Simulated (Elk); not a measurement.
# Density of states of FeCl2

```cif
data_structure
_symmetry_space_group_name_H-M 'P-3m1'
_symmetry_Int_Tables_number 164
_cell_length_a 3.5850
_cell_length_b 3.5850
_cell_length_c 5.7350
_cell_angle_alpha 90.000
_cell_angle_beta 90.000
_cell_angle_gamma 120.000
_cell_volume 63.83
loop_
_atom_site_label
_atom_site_type_symbol
_atom_site_symmetry_multiplicity
_atom_site_Wyckoff_symbol
_atom_site_fract_x
_atom_site_fract_y
_atom_site_fract_z
_atom_site_occupancy
Fe1 Fe 1 a 0.00000 0.00000 0.00000 1
Cl1 Cl 2 d 0.33333 0.66667 0.23900 1
```

The runs use the primitive cell with vectors (3.585, 0.000, 0.000), (-1.792, 3.105, 0.000), (0.000, 0.000, 5.735) Å, to which the k mesh refers.

The cell comes from COD entry 9015767, which wasn't checked; take it as a given geometry.

Semilocal functionals without U often leave such compounds metallic or with too small a gap, and the real magnetic order may differ.

Runs of this kind can end on a higher state of the open shell or of the magnetic order, so this needn't be the ground state of the method.

These are results of Elk 11.2.3 with local patches, DFT, PBE, all-electron APW+lo, Dirac cores, scalar-relativistic bands, not measurements.

Sampling and basis: a Γ-centred 9×9×5 k mesh, Fermi–Dirac smearing of 0.0272 eV, R·Kmax = 8 on the mean sphere radius, lmax = 10, spin-polarised from start moments Fe1 up, ending with a cell moment of 4.00 μB; Elk's stock basis has no local orbital for empty d or f shells, so empty levels can lie too high; no run of a second program bears this one out, and levels, gaps and moments can depend on Elk's basis and start.

States per eV and cell, averaged over 0.4 eV, from -6.7 to 5.9 eV, with energies (bin centres) from the Fermi level; empty bins are left out. The partial columns, the largest 4 alone, are parts inside the muffin-tin spheres by angular momentum, or the part between the spheres (interstitial), summed over atoms of an element and both spins.

```csv
E (eV),spin-up,spin-down,Fe d,Cl p,interstitial,Fe s
-6.6,0.11,0.00,0.01,0.05,0.04,0.01
-6.2,0.99,0.10,0.08,0.47,0.44,0.08
-5.8,1.88,0.93,0.24,1.26,1.09,0.16
-5.4,1.98,1.78,0.44,1.71,1.38,0.11
-5.0,2.67,1.54,1.02,1.77,1.26,0.04
-4.7,2.56,0.94,0.94,1.48,0.97,0.02
-4.3,1.65,1.67,0.53,1.69,0.99,0.02
-3.9,1.82,3.18,0.69,2.74,1.44,0.01
-3.5,1.89,2.72,1.10,2.29,1.13,0.01
-3.1,2.87,1.75,2.15,1.59,0.81,0.01
-2.7,3.54,0.80,2.53,1.17,0.57,0.01
-2.3,1.38,0.14,0.84,0.46,0.20,0.00
-2.0,0.27,0.00,0.14,0.08,0.04,0.00
-1.6,2.39,0.00,1.20,0.84,0.32,0.00
-1.2,2.42,0.00,1.16,0.94,0.31,0.00
-0.8,0.11,0.00,0.05,0.04,0.01,0.00
-0.4,0.00,1.22,1.01,0.04,0.15,0.01
0.0,0.00,2.71,2.31,0.10,0.27,0.01
0.4,0.00,2.82,2.49,0.09,0.22,0.01
0.7,0.00,1.03,0.91,0.03,0.08,0.00
1.1,0.00,1.91,1.49,0.22,0.16,0.00
1.5,0.00,2.98,2.33,0.37,0.22,0.00
1.9,0.00,0.30,0.24,0.03,0.02,0.00
3.4,0.03,0.00,0.00,0.00,0.02,0.01
3.8,0.09,0.02,0.00,0.02,0.05,0.02
4.2,0.52,0.05,0.00,0.09,0.26,0.15
4.6,1.27,0.11,0.01,0.25,0.58,0.38
5.0,0.72,0.50,0.01,0.20,0.54,0.31
5.4,0.28,1.20,0.02,0.19,0.75,0.30
5.8,0.77,1.04,0.02,0.20,1.03,0.22
```

Question: Which of the resolved shells contributes most within 0.3 eV of the Fermi level?

Answer: Fe d, with 86 % of all states there; Cl p follows with 3 %.

Question: Where is the centre of the filled Fe d states between -15 eV and the top of the filled states?

Answer: -2.77 eV from the Fermi level.

Run time: the Elk run behind this (3 atoms in its input) took 6.6 min of wall time on one thread (processor not recorded).
